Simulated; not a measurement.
# LDA, PBE, PBEsol and r²SCAN on ZnNi

```xyz
2
Lattice="2.6966 0.0000 0.0000 0.0000 2.6966 0.0000 0.0000 0.0000 3.1820" Properties=species:S:1:pos:R:3 pbc="T T T"
Zn    1.3483    1.3483    1.5910
Ni    0.0000    0.0000    0.0000
```

Atoms are numbered in the order listed.

Structure from Materials Project entry mp-429 (possibly hypothetical), not relaxed further.

Spin polarisation is left out, and whether a magnetic state lies lower isn't shown here.

One fixed cell is solved with several functionals by full-potential LAPW, scalar-relativistically. A positive pressure means that the functional wants a larger cell.

Numerical set-up: a Γ-centred 12×12×10 k mesh, Fermi–Dirac smearing of 0.03 eV, basis error target 1 meV/atom, no spin polarisation.

Order the settings by the pressure that they give at this fixed cell, lowest first.
A. PBE
B. PBEsol
C. LDA
D. r²SCAN

C (-7.97 GPa), B (-1.51 GPa), D (-0.21 GPa), A (6.97 GPa).

```tsv
setting	P (GPa)	lowest level at Γ above −25 eV, from the valence-band top or, without a gap, the Fermi level (eV)
r²SCAN	-0.21	-10.86
LDA	-7.97	-10.46
PBEsol	-1.51	-10.48
PBE	6.97	-10.46
```

Time and hardware: 4 timed runs behind this (inputs of 2 atoms) took 19 to 55 s of wall time each, on one thread of Arm Neoverse V1 (where recorded). Launch command of the longest: `dft run input.yaml --threads 1 --pin off --max-ram 2048MiB --backend cpu --events-out ev --progress --plain --runs-dir out`. Some hosts were shared, and the program was a development build.
